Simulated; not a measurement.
TiMo under changes of volume

One of the cells (15.989 Å³/atom); the others are scaled copies at fixed shape and fractional positions:

```xyz
2
Lattice="1.5936 -2.3604 0.0000 1.5936 2.3604 0.0000 0.0000 0.0000 4.2507" Properties=species:S:1:pos:R:3 pbc="T T T"
Mo    0.0000    0.0000    0.0000
Ti    1.5936    0.0000    2.1254
```

The cell comes from a database or a generator and needn't be the stable form of this composition.

```yaml
Program: an electronic-structure code
Functional: LDA
Potentials_or_basis: built-in PAW
Cutoff: "420 eV (not typed: the program's choice for these potentials)"
k_mesh: 10 × 10 × 6
Occupations: fermi-dirac, width 0.05 eV
Spin: no spin polarisation
```

```tsv
volume (Å³/atom)	energy over the lowest point (meV/atom)	pressure (GPa)
15.030	0.00	-0.6
15.350	5.55	-4.6
15.669	18.62	-8.2
15.989	?	?
16.309	64.45	-14.4
16.629	95.93	-17.0
16.948	132.39	-19.4
```

**Question.** What does the run at 15.989 Å³/atom give?

**Answer.** Energy over the lowest point 38.47 meV/atom; pressure -11.4 GPa.

Worked out: A Birch-Murnaghan fit of order 3 (a polynomial in V^(-2/3)) to the other rows has its minimum at 14.97 Å³/atom, just outside them, with B0 = V·E''(V) = 198 GPa and B' = 3.8 at fixed shape and positions, which overstates the stiffness. It gives 38.45 meV/atom at 15.989 Å³/atom, against the run's 38.47, and -dE/dV = -11.5 GPa, against -11.4.

Energies are extrapolated to zero smearing.

Caveats: the PAW data sets come from PBE, with cores solved anew for the run's functional, which leaves a small shift of forces and pressure.

Timing: 7 timed runs behind this (LDA single point; inputs of 2 atoms) took 3.4 to 4.4 s of wall time each (median 3.6 s), on one thread of Intel Xeon at 2.3 GHz. Launch command: `dft run input.yaml --threads 1 --pin off --max-ram 3584MiB --backend cpu --events-out ev --progress --plain --runs-dir out`. The hosts were shared, and the program was a development build.
